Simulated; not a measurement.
FeI2:

```
I Fe
1.0
     4.04000    0.00000    0.00000
    -2.02000    3.49874    0.00000
     0.00000    0.00000    6.75000
I Fe
2 1
Direct
  0.66667 0.33333 0.75000
  0.33333 0.66667 0.25000
  0.00000 0.00000 0.00000
```

Program: an electronic-structure code. Alike in all runs: task band structure; potentials or basis built-in PAW; cell as given; cutoff (eV) 420; smearing fermi-dirac 0.05 eV.

Question: Order these runs on this cell by their pressure, lowest first.
A. level HSE06; spin collinear, ferromagnetic start; k mesh 4 × 4 × 2; points for each segment of the path 4; mesh quality coarse
B. level LDA; spin non-collinear, ferromagnetic start, SOC; k mesh 6 × 6 × 3; points for each segment of the path 14; mesh quality not flagged
C. level PBEsol; spin collinear, ferromagnetic start; k mesh 8 × 8 × 4; points for each segment of the path 14; mesh quality not flagged

Answer: B (-5.3 GPa), C (-3.7 GPa), A (-0.9 GPa).

Caveats: some runs use coarse meshes; the PAW data sets come from PBE, with cores solved anew for the run's functional, which leaves a small shift of forces and pressure; the thresholds are loose for stress (some runs); this functional lacks dispersion, which binds the layers, so the pressure and a relaxed spacing across them are unreliable (some runs); the magnetic or orbital state may not be the lowest (some runs).

Timing: 3 timed runs behind this (inputs of 3 atoms) needed 34 s to 4.1 min of wall time each, on 2 threads of various Intel Xeon processors. The hosts were shared, so the times are rough. The program was a development build.
